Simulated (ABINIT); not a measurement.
Crystal: LuAs.

```
Lu As
1.0
     0.00000    2.83819    2.83819
     2.83819    0.00000    2.83819
     2.83819    2.83819    0.00000
Lu As
1 1
Direct
  0.50000 0.50000 0.50000
  0.00000 0.00000 0.00000
```

The cell is a database's computed one.

Base run:

```yaml
Program: ABINIT 10.8.3 (patched build)
Functional: HCTH407
Potentials_or_basis: JTH PAW PBE v2.0
Cutoff: 626 eV
k_mesh: 8 × 8 × 8
Occupations: fermi-dirac, width 0.05 eV
Spin: no spin polarisation
```

Its results: band gap on the k mesh none (metal or under the smearing width); pressure 2.8 GPa.

Task: The run is repeated on the same cell with these changes: functional from HCTH407 to PBE. What comes out?

Result: Band gap on the k mesh none (metal or under the smearing width); pressure 0.7 GPa.

Caveats: spin-orbit coupling is left out, which moves the levels of the heavy elements; the PAW data sets were made with another functional, which shifts forces and pressure a little (some runs).

Wall-clock times with 2 atoms in the input: PBE band structure, 3.9 min; HCTH407 band structure, 6.3 min. They ran on one thread of Arm Neoverse V1. Launch command: `abinit run.abi > log 2>&1`. The times give a sense of scale, and aren't a controlled comparison. The hosts were shared with other jobs.
